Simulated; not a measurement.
# Gd2CCl: how the settings move a single-point run

How sensitive is a single-point run of Gd2CCl to its settings? A reference run comes first, then one run with altered input.

Method: reference: DFT, PBE, PAW with the program's default frozen-core files, scalar-relativistic.

## 1. The structure to begin with

Symmetry: R-3m, No. 166, trigonal system. Conventional cell: a = 3.746 Å, b = 3.746 Å, c = 20.844 Å, α = 90.00°, β = 90.00°, γ = 120.00°. Around Gd (site symmetry 3m) lie 3 C at 2.53 Å and 3 Cl at 3.06 Å. Around C (site symmetry -3m) lie 6 Gd at 2.53 Å. Cl (site symmetry -3m) has 6 Gd at 3.06 Å as nearest neighbours.

Structure file:

```xyz
4
Lattice="1.8729 1.0813 6.9480 -1.8729 1.0813 6.9480 0.0000 -2.1626 6.9480" Properties=species:S:1:pos:R:3 pbc="T T T"
Gd    0.0000    0.0000   16.0605
Gd    0.0000    0.0000    4.7834
C     0.0000    0.0000   10.4219
Cl    0.0000    0.0000    0.0000
```

## 2. Baseline

Contents of input.yaml:

```yaml
crystal:
  lattice:
    - [1.8728596437, 1.0812960194, 6.9479642993]
    - [-1.8728596437, 1.0812960194, 6.9479642993]
    - [0.0, -2.1625920388, 6.9479642993]
  atoms:
    - { symbol: Gd, position: [0.77051407, 0.77051407, 0.77051407], spin: 7.0 }
    - { symbol: Gd, position: [0.22948593, 0.22948593, 0.22948593], spin: 7.0 }
    - { symbol: C, position: [0.5, 0.5, 0.5] }
    - { symbol: Cl, position: [0.0, 0.0, 0.0] }
magnetization:
  spin_polarized: true
kpoints:
  mp_grid: { grid: [9, 9, 9] }
scf:
  occupations: { method: fermi_dirac, width: 0.1 }
hamiltonian:
  xc: pbe
  pseudopotentials: { kind: paw }
output:
  forces: true
  stress: true
  eigenvalues: true
  populations: true
```

Run with:

```sh
$ dft run input.yaml --threads 2 --pin off --max-ram 6144MiB --backend cpu --events-out ev --progress --plain --runs-dir out
```

## 3. Variant: chi_scale 0.0, xc revpbe

Edit input.yaml of step 2 so:

```diff
@@ -16,4 +16,5 @@
   occupations: { method: fermi_dirac, width: 0.1 }
+  initial_density: { chi_scale: 0.0 }
 hamiltonian:
-  xc: pbe
+  xc: revpbe
   pseudopotentials: { kind: paw }
@@ -24 +25,5 @@
   populations: true
+  write_density: true
+  write_potential: true
+  elf: true
+  volumetric_format: npy
```

Q: Predict the outcome of this session. Wanted: for each run, ending; energy change; pressure; abs. moment; force.

As calculated:

```csv
run,ending,energy change,pressure (GPa),abs. moment (μB),force (eV/Å),cycles,time
reference,converged,-,-2.4,14.49,0.12,15,15 s
"1: chi_scale 0.0, xc revpbe",converged,not comparable,-0.5,14.53,0.14,15,16 s
```

Times don't compare one to one where runs were asked for different outputs or read a saved state (see the inputs); cycles may leave out searches for a lower state.

Residual by cycle in the longest SCF loop of each run; runs are numbered as in the table. The quantity is the density residual dr2, in eV.

```csv
cycle,reference,run 1
1,131,23.3
2,28.3,10.6
4,3.86,0.7
5,0.752,0.203
6,0.263,0.0213
7,0.0615,0.00549
9,0.0106,8.2e-4
10,0.00241,1.8e-4
11,3.5e-4,6.6e-5
12,2.5e-5,1.3e-5
14,2.3e-7,6.7e-8
15,2.5e-8,5.4e-9
```

**Reading.** Total energies don't compare across a change of functional; the pressure goes from -2.4 to -0.5 GPa and the largest force goes from 0.12 to 0.14 eV/Å. At this fixed cell a higher pressure means that this functional prefers a larger volume than the reference.

Run times: of two timed runs behind this (inputs of 4 atoms), the shorter took 15 s of wall time and the longer 16 s, on 2 threads of Intel Xeon 6975P-C (Granite Rapids). The hosts were shared with other jobs. The program was a development build.
